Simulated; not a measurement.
A run of the program is set up as follows.

Contents of input.yaml:

```yaml
crystal:
  lattice:
    - [3.9012, 0.0, 0.0]
    - [0.0, 3.9012, 0.0]
    - [0.0, 0.0, 3.9012]
  atoms:
    - { symbol: Ta, position: [0.0, 0.0, 0.0] }
    - { symbol: F, position: [0.0, 0.0, 0.5] }
    - { symbol: F, position: [0.0, 0.5, 0.0] }
    - { symbol: F, position: [0.5, 0.0, 0.0] }
hamiltonian:
  xc: pbe
  pseudopotentials: { kind: paw, source: dft }
kpoints:
  mp_grid: { grid: [7, 7, 7] }
scf:
  occupations: { method: fermi_dirac, width: 0.05 }
output:
  forces: true
  stress: true
  eigenvalues: true
  write_density: true
  write_potential: true
  elf: true
  volumetric_format: npy
```

Potentials or basis: built-in PAW earlier set.

Run with:

```console
$ dft run input.yaml --threads 2 --pin off --max-ram 5632MiB --backend cpu --events-out ev --progress --plain --runs-dir out
```

Predict the pressure.

25.7 GPa.

What does it give for the band gap on the k mesh?

None (metal or under the smearing width).

Spin-orbit coupling is left out, which matters for the levels of Ta.

The PBE single point behind this (4 atoms in its input) needed 7.7 s on 2 threads of Arm Neoverse V1, with a peak memory of 0.49 GiB. The host was shared, so the time is rough. The program was a development build.
